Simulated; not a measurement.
Na3MoO3F3, a database entry at a rescaled volume

```
CELL_PARAMETERS angstrom
0.00000 -3.19445 4.59562
2.69919 -1.70847 -4.59562
5.80252 0.00000 0.00000
ATOMIC_POSITIONS crystal
Na 0.22750 0.45500 0.31750
F 0.82460 0.95660 0.69080
F 0.35260 0.17720 0.69080
F 0.13200 0.48460 0.69080
O 0.25420 0.15480 0.15330
O 0.69190 0.94610 0.15330
O 0.90060 0.59250 0.15330
Mo 0.00000 0.00000 0.00000
Na 0.73490 0.46980 0.79530
Na 0.51000 0.02000 0.47000
```

Level: PBE, no spin polarisation; 420 eV; 6×6×6 Γ-centred mesh; fermi-dirac occupations (width 0.1 eV); the program, fixed geometry.

How is the charge shared?

Bader charges in e: Na +0.89, Mo +2.74, O -1.02, F -0.79. In the mean Mo gives up most and O takes most.

Metal or insulator? Give the gap.

The gap is 4.03 eV, indirect (the least direct gap found is 4.23 eV). A semilocal functional usually gives too small a gap.

Which atom feels the largest force, and which way?

The largest is on O5 (and as large on other atoms): 0.38 eV/Å, components (0.30, -0.24, 0.05). It makes 173° with the line to a nearest neighbour, Mo8 at 1.75 Å, pointing away from it.

What does the stress say?

The pressure is 4.3 GPa (compression positive), so with the atoms held at these fractions the cell would first expand.

Describe some of the short contacts.

O–Mo at 1.75 Å: least valence density 1.59 e/Å³ and ELF 0.36 there. F–Mo at 2.10 Å: least valence density 0.57 e/Å³ and ELF 0.16 there. F–Na at 2.25 Å: least valence density 0.15 e/Å³ and ELF 0.03 there, a closed-shell (ionic or weak) contact. These are pseudo-fields; inside the PAW spheres they differ from the all-electron ones.

Origin: a database entry at a rescaled volume.

Timing: the run behind this (10 atoms in its input) took 1.7 min of wall time on one thread (processor not recorded). The program was a development build.
